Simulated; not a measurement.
Runs of the program on NiS (Millerite). Symmetry: R3m, No. 160, trigonal system. The conventional cell has a = 9.619 Å, b = 9.619 Å, c = 3.150 Å, α = 90.00°, β = 90.00°, γ = 120.00°. Ni (site symmetry m) is surrounded by 5 S at 2.26 to 2.38 Å and 2 Ni at 2.53 Å. S (site symmetry m) has 5 Ni at 2.26 to 2.38 Å as nearest neighbours.

```csv
task,level,cell,cutoff (eV),smearing,points for each segment of the path,gap on the mesh (eV),pressure (GPa),moment (μB),largest force (eV/Å)
relaxation of cell and atoms,PBE+D3(BJ),relaxed,420,fermi-dirac 0.05 eV,-,-,0.0,0.00,-
band structure,r2SCAN,as given,500,fermi-dirac 0.05 eV,14,none,(a),0.00,0.21
single point,PBE,as given,420,gaussian 0.013 eV,-,none,-1.4,0.00,0.10
single point,PBE,as given,420,gaussian 0.014 eV,-,none,-1.4,0.00,0.10
```

Alike in all rows: potentials or basis built-in PAW; spin collinear, ferromagnetic start; k mesh 9 × 9 × 9.

Q: Estimate the missing entries.

A: (a) -4.0.

Caveats: the starting moments weren't kept; the plane-wave basis is chosen anew once the cell has moved, so the energies of steps on either side of that aren't comparable (some runs); the magnetic or orbital state may not be the lowest (some runs); the PAW data sets come from PBE, with cores solved anew for the run's functional, which leaves a small shift of forces and pressure (some runs).

A gap of «none» marks a metal or a gap under the smearing width.

Wall times with 6 atoms in the input: PBE single point (2 runs), 25 to 28 s each; PBE+D3(BJ) cell relaxation, 95 s; r2SCAN band structure, 2.1 min. They ran on 2 threads of Intel Xeon 6975P-C (Granite Rapids). Each time covers all that its run computed. The hosts were shared, so the times are rough. The program was a development build.
